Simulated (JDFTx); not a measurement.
AlAs:

```
CELL_PARAMETERS angstrom
0.00000 2.83040 2.83040
2.83040 0.00000 2.83040
2.83040 2.83040 0.00000
ATOMIC_POSITIONS crystal
As 0.75000 0.75000 0.75000
Al 0.00000 0.00000 0.00000
```

Base run:

```yaml
Program: JDFTx 1.7.0 (patched build)
Functional: LDA
Potentials_or_basis: PseudoDojo-SR-LDA-0.4.1-standard
Cutoff: 1088 eV
Density_cutoff: 8708 eV
k_mesh: 8 × 8 × 8
Occupations: fermi-dirac, width 0.05 eV
Spin: no spin polarisation
```

Its results: band gap on the k mesh 1.35 eV, indirect (least direct gap 1.84 eV); pressure -1.5 GPa.

Q: The run is repeated on the same cell with these changes: functional from LDA to r2SCAN; potentials or basis from PseudoDojo-SR-LDA-0.4.1-standard to SG15-PBE-1.2; valence electrons from 18 to 16. What comes out?

A: Band gap on the k mesh 1.70 eV, indirect (least direct gap 2.51 eV); pressure 2.0 GPa.

Caveats: the empty levels aren't tightly converged (some runs); the potentials were made for another functional, which shifts forces and pressure (some runs).

A k mesh can miss the band edges.

Wall times with 2 atoms in the input: LDA single point, 91 s; r2SCAN single point, 6.1 min. They ran on one thread of Arm Neoverse V2. Launch command: `jdftx -c 1 -i AlAs.in -o AlAs.out`. Each time covers all that its run computed. The hosts were shared with other jobs, which can slow a run.
